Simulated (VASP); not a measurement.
RuW:

```
W Ru
1.0
     2.76681    0.00000    0.00000
    -1.38340    2.39613    0.00000
     0.00000    0.00000    4.46224
W Ru
1 1
Direct
  0.66667 0.33333 0.00000
  0.00000 0.00000 0.50000
```

The cell comes from a database or a generator and needn't be the stable form of this composition.

* Program: VASP 6.6.1
* Task: relaxation of cell and atoms
* Functional: PBEsol
* Potentials or basis: VASP PAW PBE potentials, release 64 (W_sv, Ru_pv)
* Cutoff: 600 eV
* k mesh: 10 × 10 × 6
* Occupations: fermi-dirac, width 0.05 eV
* Spin: no spin polarisation

At the start: pressure -4.6 GPa; volume 14.79 Å³/atom.

Task: How do energy, volume and symmetry change on relaxing?

Result: Over 9 steps the energy falls by 4.6 meV/atom and the volume is 14.58 Å³/atom (-1.4 %); space group P-6m2 (No. 187, to 0.05 Å).

The path:
```csv
step,energy change (eV),largest force (eV/Å),pressure (GPa),volume (Å³)
1,0.0000,0.0000,-4.58,29.58
2,0.0630,0.0000,17.37,27.80
3,-0.0082,0.0000,0.34,29.12
4,-0.0082,0.0000,0.54,29.11
5,-0.0088,0.0000,-0.22,29.18
6,-0.0092,0.0000,0.05,29.15
7,-0.0092,0.0000,0.10,29.15
8,-0.0092,0.0000,-0.22,29.18
9,-0.0092,0.0000,0.01,29.16
```

Final structure:
```xyz
2
Lattice="2.7638 0.0000 0.0000 -1.3819 2.3935 0.0000 0.0000 0.0000 4.4079" Properties=species:S:1:pos:R:3 pbc="T T T"
W     1.3819    0.7978    0.0000
Ru    0.0000    0.0000    2.2039
```

Caveat: the PAW data sets were made with another functional, which shifts forces and pressure a little.

Run time: the PBEsol cell relaxation behind this (2 atoms in its input) took 3.2 min on one MPI rank of AMD EPYC 7R43 (Zen 3). The command was `mpirun -np 1 vasp_std > vasp.out`. The host was shared, so the time is rough.
